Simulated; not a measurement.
## What a change of settings does to a run on Sn

The cell is COD entry 9008568, as deposited and not checked against the literature; nothing was relaxed. The listed cell was then made from it by scaling, straining or moving an atom.

First run: DFT, PBE, all-electron PAW with datasets made for the crystal, scalar-relativistic.

Command: `dft run input.yaml --threads 1 --pin off --max-ram 2048MiB --backend cpu --events-out ev --progress --plain --runs-dir out` The run took about 5.3 s on 1 thread of a shared machine.

```yaml
crystal:
  lattice:
    - [0.0, 3.1799082881, 3.1799082881]
    - [3.1799082881, 0.0, 3.1799082881]
    - [3.1799082881, 3.1799082881, 0.0]
  atoms:
    - { symbol: Sn, position: [0.5, 0.5, 0.5] }
    - { symbol: Sn, position: [0.75, 0.75, 0.75] }
kpoints:
  mp_grid: { grid: [9, 9, 9] }
scf:
  occupations: { method: fermi_dirac, width: 0.03 }
hamiltonian:
  xc: pbe
  pseudopotentials: { kind: all_electron, datasets: crystal }
output:
  forces: true
  stress: true
  eigenvalues: true
  efg: { contact_densities: true }
```

Result: converged; pressure 6.77 GPa; no gap on the k mesh; 7 SCF iterations.

Spin–orbit coupling is left out, though it moves levels of the heavy atoms by tenths of an eV or more.

The input is then changed:

```diff
@@ -8,5 +8,5 @@
     - { symbol: Sn, position: [0.75, 0.75, 0.75] }
 kpoints:
-  mp_grid: { grid: [9, 9, 9] }
+  mp_grid: { grid: [4, 4, 4] }
 scf:
   occupations: { method: fermi_dirac, width: 0.03 }
@@ -19,3 +19,5 @@
   eigenvalues: true
   efg: { contact_densities: true }
+basis:
+  xc_grid: 2
```

Problem. What does the second run give?

Solution. It converged; energy at zero smearing +105.0 meV/atom from the first run; pressure 7.46 GPa; no gap on the k mesh; 7 SCF iterations.
